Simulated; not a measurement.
**SiC (Moissanite 3C) under changes of volume**

One of the cells (10.346 Å³/atom); the others are scaled copies at fixed shape and fractional positions:

```
Si C
1.0
     0.00000    2.17900    2.17900
     2.17900    0.00000    2.17900
     2.17900    2.17900    0.00000
Si C
1 1
Direct
  0.00000 0.00000 0.00000
  0.75000 0.75000 0.75000
```

- Program: an electronic-structure code
- Functional: HISS
- Potentials or basis: built-in PAW
- Cutoff: 420 eV (not typed: the program's choice for these potentials)
- k mesh: 5 × 5 × 5
- Occupations: fermi-dirac, width 0.05 eV
- Spin: no spin polarisation

```csv
volume (Å³/atom),energy over the lowest point (meV/atom),pressure (GPa),gap on the mesh (eV)
9.725,14.00,11.1,3.28
9.932,3.49,5.3,3.28
10.139,0.00,0.1,3.28
10.346,3.13,-4.7,3.28
10.553,12.10,-9.1,3.27
10.760,?,?,?
10.967,45.57,-16.6,3.26
```

What does the run at 10.760 Å³/atom give?

Energy over the lowest point 26.47 meV/atom; pressure -13.0 GPa; gap on the mesh 3.26 eV.

Worked out: A Birch-Murnaghan fit of order 3 (a polynomial in V^(-2/3)) to the other rows has its minimum at 10.14 Å³/atom with B0 = V·E''(V) = 246 GPa and B' = 3.8. It gives 26.40 meV/atom at 10.760 Å³/atom, against the run's 26.47, and -dE/dV = -13.0 GPa, against -13.0. A straight line through the other rows of the gap, of slope -0.17 eV per unit of ln V, gives 3.27 eV, against the run's 3.26.

Energies are extrapolated to zero smearing.

Caveats: all runs use coarse meshes; odd divisions of the mesh miss points on the zone boundary, where band edges often lie, so the gap on the mesh can be too wide; the PAW data sets come from PBE, with cores solved anew for the run's functional, which leaves a small shift of forces and pressure; the thresholds are loose for stress.

A mesh can miss the band edges.

Cost: 7 timed runs behind this (HISS single point; inputs of 2 atoms) took 3.5 to 4.6 s of wall time each (median 4.1 s), on 2 threads of Intel Xeon 6975P-C (Granite Rapids). Launch command: `dft run input.yaml --threads 2 --pin off --max-ram 5632MiB --backend cpu --events-out ev --progress --plain --runs-dir out`. The hosts were shared, so the times are rough. The program was a development build.
